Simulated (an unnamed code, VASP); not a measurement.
## HfS2, level by level in two programs

```
Hf S
1.0
     3.59047    0.00000    0.00000
    -1.79524    3.10944    0.00000
     0.00000    0.00000    5.97372
Hf S
1 2
Direct
  0.00000 0.00000 0.00000
  0.33333 0.66667 0.23605
  0.66667 0.33333 0.76395
```

Change from the starting cell: volume scaled by 0.96.

Single points on this cell with VASP 6.6.1 and the unnamed code. Each row is one pair of runs. Alike in all rows: spin: off; k mesh: 8 × 8 × 5; smearing: fermi-dirac, width 0.05 eV; VASP's potentials, cutoff: VASP PAW PBE potentials, release 64 (Hf_pv, S), 520 eV.

| level | unnamed code's potentials, cutoff | gap on the k mesh at the Fermi level (eV), VASP | gap on the k mesh at the Fermi level (eV), the unnamed code | least direct gap on the mesh (eV), VASP | least direct gap on the mesh (eV), the unnamed code | pressure (GPa), VASP | pressure (GPa), the unnamed code |
| --- | --- | --- | --- | --- | --- | --- | --- |
| PBE | unnamed-code PAW, 420 eV | 1.18 | 1.15 | 1.91 | 1.90 | 5.6 | 6.2 |
| PBE | PseudoDojo standard (PBE files), 789 eV | 1.18 | 1.18 | 1.91 | 1.92 | 5.6 | 6.1 |
| PBEsol | unnamed-code PAW, 420 eV | 1.09 | 1.06 | 1.83 | 1.81 | 2.1 | 2.6 |

Gap on the k mesh at the fermi level (eV): the two programs differ by at most 0.025; least direct gap on the mesh (eV): the two programs differ by at most 0.019; pressure (GPa): the two programs differ by at most 0.56.

Caveats: spin-orbit coupling is left out, which moves the levels of the heavy elements (some rows); this functional lacks dispersion, which binds the layers, so the pressure and a relaxed spacing across them are unreliable (some rows); an odd mesh through Γ misses points on the zone boundary, where band edges often lie (VASP); the PAW data sets were made with another functional, which shifts forces and pressure a little (VASP); odd divisions of the mesh miss points on the zone boundary, where band edges often lie, so the gap on the mesh can be too wide (unnamed code); the PAW data sets come from PBE, with cores solved anew for the run's functional, which leaves a small shift of forces and pressure (unnamed code).

Wall times: PBE single point in the unnamed code (2 runs), 2.9 to 3.1 s each on 1 to 2 threads; PBEsol single point in the unnamed code, 3.7 s on one thread. They ran on various Arm Neoverse and Intel Xeon processors. Each time covers all that its run computed. The hosts were shared, and the unnamed code was a development build.
